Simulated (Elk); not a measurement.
AgI:

```xyz
2
Lattice="0.0000 3.0845 3.0845 3.0845 0.0000 3.0845 3.0845 3.0845 0.0000" Properties=species:S:1:pos:R:3 pbc="T T T"
I     3.0845    3.0845    3.0845
Ag    0.0000    0.0000    0.0000
```

Measurements of this composition are mostly on another form, of space group No. 229.

Base run:

| Property | Result |
| --- | --- |
| Program | Elk 11.2.3 (patched build) |
| Functional | TB-mBJ |
| Potentials or basis | APW+lo |
| rgkmax | 8 |
| k mesh | 8 × 8 × 8 |
| Occupations | fermi-dirac, width 0.05 eV |
| Spin | no spin polarisation |

Its results: band gap on the k mesh 2.30 eV, indirect (least direct gap 3.87 eV).

**Question.** The run is repeated on the same cell with these changes: functional from TB-mBJ to LDA. What comes out?

**Answer.** Band gap on the k mesh 0.51 eV, indirect (least direct gap 1.99 eV).

Caveats: spin-orbit coupling is left out, which moves the levels of the heavy elements; some core charge leaks from the spheres; this is a model potential without an energy functional, so only levels have meaning (some runs).

Wall time of the runs with 2 atoms in the input: LDA band structure, 15 s; TB-mBJ band structure, 2.2 min. They ran on 2 threads of Arm Neoverse V2. Launch command: `OMP_NUM_THREADS=2 elk`. This isn't a like-for-like benchmark. The hosts were shared with other jobs, which can slow a run.
